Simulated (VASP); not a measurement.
Crystal: SnAu (Yuanjiangite).

```
Sn Au
1.0
     4.31400    0.00000    0.00000
    -2.15700    3.73603    0.00000
     0.00000    0.00000    5.51200
Sn Au
2 2
Direct
  0.33333 0.66667 0.25000
  0.66667 0.33333 0.75000
  0.00000 0.00000 0.00000
  0.00000 0.00000 0.50000
```

| Quantity | Value |
| --- | --- |
| Program | VASP 6.6.1 |
| Task | relaxation of cell and atoms |
| Functional | r2SCAN |
| Potentials or basis | VASP PAW PBE potentials, release 64 (Sn_d, Au) |
| Cutoff | 600 eV |
| k mesh | 12 × 12 × 7 |
| Occupations | methfessel-paxton, width 0.1 eV |
| Spin | no spin polarisation |

At the start: pressure 3.6 GPa; volume 22.21 Å³/atom.

How do energy, volume and symmetry change on relaxing?

Over 8 steps the energy falls by 9.9 meV/atom and the volume is 23.05 Å³/atom (+3.8 %); space group P6_3/mmc (No. 194, to 0.05 Å).

The path:
```
step  energy change (eV)  largest force (eV/Å)  pressure (GPa)  volume (Å³)
   1              0.0000                0.0000            3.62        88.84
   2             -0.0116                0.0000           -2.68        95.44
   3             -0.0388                0.0000           -0.06        92.31
   4             -0.0388                0.0000            0.00        92.24
   5             -0.0394                0.0000            0.04        92.19
   6             -0.0396                0.0000            0.08        92.12
   7             -0.0396                0.0000           -0.08        92.30
   8             -0.0397                0.0000            0.00        92.20
```

Final structure:
```cif
data_structure
_symmetry_space_group_name_H-M 'P 1'
_symmetry_Int_Tables_number 1
_cell_length_a 4.3488
_cell_length_b 4.3488
_cell_length_c 5.6292
_cell_angle_alpha 90.000
_cell_angle_beta 90.000
_cell_angle_gamma 120.000
_cell_volume 92.20
loop_
_atom_site_label
_atom_site_type_symbol
_atom_site_fract_x
_atom_site_fract_y
_atom_site_fract_z
_atom_site_occupancy
Sn1 Sn 0.33333 0.66667 0.25000 1
Sn2 Sn 0.66667 0.33333 0.75000 1
Au1 Au 0.00000 0.00000 0.00000 1
Au2 Au 0.00000 0.00000 0.50000 1
```

Caveat: the PAW data sets were made with another functional, which shifts forces and pressure a little.

Timing: the r2SCAN cell relaxation behind this (4 atoms in its input) took 38 min on one MPI rank of Intel Xeon 6975P-C (Granite Rapids). The command was `mpirun -np 1 vasp_std > vasp.out`. The host was shared, so the time is rough.
